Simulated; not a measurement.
**How InTe stores the work of compression**

Theory: DFT r2SCAN, scalar-relativistic, plane waves, PAW. Settings: 500 eV cutoff, 12×12×12 k-mesh, Gaussian smearing of 0.10 eV, no spin polarisation.

Starting point, cell and atoms relaxed:

```xyz
2
Lattice="0.0000 3.1145 3.1145 3.1145 0.0000 3.1145 3.1145 3.1145 0.0000" Properties=species:S:1:pos:R:3 pbc="T T T"
In    0.0000    0.0000    0.0000
Te    3.1145    3.1145    3.1145
```

Cell and atoms were relaxed at each target pressure within the start's symmetry (Fm-3m), at zero temperature; other phases can be more stable under pressure. H = E + PV with P the target; E is the free energy at the smearing used, whose derivative the pressure is, per atom and counted from zero pressure. The mesh named is that at zero pressure; some other pressures ran on another.

A cell with an odd number of electrons and no spin polarisation is a metal by construction and may be lower with spin.

```csv
P (GPa),V (Å³/atom),E − E0 (meV),H − H0 (meV)
0,30.210,0.0,0.0
3,28.559,14.4,549.1
8,26.594,79.2,1407.1
15,24.748,209.2,2526.2
30,22.204,555.8,4713.4
60,19.416,1315.9,8587.1
```

Thermodynamics gives dH/dP = V along a relaxed path. Integrate V over P by the trapezoid rule and compare with the computed enthalpies.

With 1 eV/Å³ = 160.22 GPa, each step adds the mean volume times ΔP / 160.22:
```tsv
P (GPa)	∫V dP (meV)	H − H0 (meV)	difference (meV)
3	550.2	549.1	1.1
8	1410.8	1407.1	3.7
15	2532.4	2526.2	6.2
30	4730.2	4713.4	16.9
60	8626.8	8587.1	39.7
```

V(P) curves upward, so the trapezoid rule runs high; integrating a smooth curve through the same points puts that excess at about 44.2 meV at 60 GPa, against the 39.7 meV found. What is left comes from the shape of V(P) between points this far apart, and from the mesh, the smearing and the stress tolerance.

At 60 GPa, how much of the enthalpy change is stored energy and how much is the PV term?

E rises by 1316 meV/atom and PV is 60 × 19.416 / 160.22 = 7271 meV/atom, so PV makes 85 % of ΔH. So between rival structures at high pressure a small difference in volume can outweigh the difference in energy: 1 % of this volume is worth 72.7 meV/atom at this pressure.

What bulk modulus do the lowest pressures give?

From the pressures that the runs reached, -2.97 GPa (32.732 Å³) and 2.95 GPa (28.559 Å³), B = −ΔP/Δln V = 5.92 / 0.1364 = 43 GPa, a mean over that range.

Run times: 7 of the runs behind this (inputs of 2 atoms) took 44 to 67 s of wall time each (median 48 s), on one thread (processor not recorded). For example: r2SCAN cell relaxation, 48 s. The program was a development build.
